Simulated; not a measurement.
**CsBr: energy along a strain**

CsBr, Pm-3m, a = 4.286 Å (as given, not relaxed at this level: 1.1 GPa). The program: PBE, PAW, 420 eV, Γ-centred 6×6×6 mesh on 2 atoms, Gaussian smearing 0.05 eV; no spin polarisation. Cell vectors (Å): 4.286 0.000 0.000; 0.000 4.286 0.000; 0.000 0.000 4.286. The cell is strained by x per cent times the pattern (1 0 0 0 0 0) in the order xx yy zz yz xz xy (engineering shears), with fractional coordinates held. y is the free energy over the start, V0 = 39.366 Å³/atom.

```tsv
x (%)	y (meV/atom)
-4.00	?
-3.00	11.54
-2.00	6.83
-1.00	2.99
0.00	0.00
1.00	-2.19
2.00	-3.61
3.00	-4.30
3.50	-4.37
4.00	-4.27
```

Fit y = c1 x + c2 x² + c3 x³ to the other rows, get the stiffness along the pattern, and predict the missing energy.

Least squares on the rows shown. y = −2.5881 x + 0.40247 x² − 0.0056318 x³. The clamped-ion stiffness p·C·p = 2 × 4.025 eV × 160.2 / 39.366 Å³ = 33 GPa, which is C11 in these axes (second derivative at the start, which stands under stress). At x = -4.00 the fit asked for gives 17.15 meV/atom. The run gave 17.17 meV/atom, so the fit is 0.02 meV/atom too low, a small miss on the scale of the series.

Timing: 10 of the runs behind this (PBE single point; inputs of 2 atoms) took 2 to 4 s of wall time each (median 3.1 s), on one thread of Arm Neoverse V1. Launch command: `dft run input.yaml --threads 1 --pin off --max-ram 2560MiB --backend cpu --events-out ev --progress --plain --runs-dir out`. The hosts were shared, and the program was a development build.
